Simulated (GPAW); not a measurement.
CuO (Tenorite): single point with LDA+U

The system is CuO (Tenorite).

```
CELL_PARAMETERS angstrom
2.90048 0.00000 0.00000
0.88113 2.76341 0.00000
-0.68631 -0.50152 5.05787
ATOMIC_POSITIONS crystal
Cu 0.50000 0.00000 0.50000
Cu 0.00000 0.50000 0.00000
O 0.41840 0.58160 0.75000
O 0.58160 0.41840 0.25000
```

```
Program             : GPAW 26.7.0
Task                : single point
Functional          : LDA
Potentials or basis : the program's PAW data sets (release 1.2.1) made for this functional
Cutoff              : 650 eV
Basis               : pw
k mesh              : 8 × 8 × 4
Occupations         : fermi-dirac, width 0.01 eV
Spin                : no spin polarisation
Hubbard terms       : Cu d U = 6.2 eV
Maxiter             : 150
```

* Pressure: -11.7 GPa
* Largest force: 0.283 eV/Å
* Band gap on the k mesh: none (metal or under the smearing width)

Forces on the atoms (eV/Å):
```
Cu   0.000  0.000  0.000
Cu   0.000  0.000  0.000
O    0.167 -0.229  0.000
O   -0.167  0.229  0.000
```

Stress tensor (GPa, compression positive):
```
-10.92  -1.01   0.20
 -1.01 -10.28   0.15
  0.20   0.15 -13.95
```

Levels at points of the mesh, in eV from the Fermi level:
| k point | band 14 | band 15 | band 16 | band 17 | band 18 | band 19 | band 20 | band 21 |
| --- | --- | --- | --- | --- | --- | --- | --- | --- |
| (0.00, 0.00, 0.00) | -2.73 | -2.71 | -2.28 | 0.22 | 0.99 | 1.95 | 6.51 | 8.43 |
| (0.00, 0.00, 0.50) | -3.17 | -1.92 | -1.92 | 0.33 | 0.33 | 4.21 | 4.21 | 12.02 |
| (0.00, 0.50, 0.00) | -2.67 | -2.42 | -1.91 | 0.08 | 0.34 | 5.31 | 6.82 | 7.28 |
| (0.00, 0.50, 0.50) | -2.81 | -2.73 | -2.72 | -0.22 | 0.75 | 5.57 | 6.90 | 8.49 |
| (0.50, 0.00, 0.00) | -2.67 | -2.42 | -1.91 | 0.08 | 0.34 | 5.31 | 6.82 | 7.28 |
| (0.50, 0.00, 0.50) | -2.81 | -2.73 | -2.72 | -0.23 | 0.75 | 5.57 | 6.90 | 8.49 |
| (0.50, 0.50, 0.00) | -3.50 | -2.32 | -2.11 | -1.10 | 1.14 | 3.83 | 7.51 | 9.05 |
| (0.50, 0.50, 0.50) | -2.72 | -2.07 | -2.07 | -0.41 | -0.41 | 5.61 | 5.61 | 9.42 |

Wall time 2.1 min on 1 thread of Arm Neoverse V2 (shared host), peak memory 0.29 GiB.

Caveat: with this Cu data set, volumes or pressures lay over 1.5 % or 2 GPa off other programs in two to four cells of ten; the cutoff is short for stress and forces, so pressures can be off by a GPa or more; the run has no spin polarisation; U without spin polarisation on a metal has little footing.
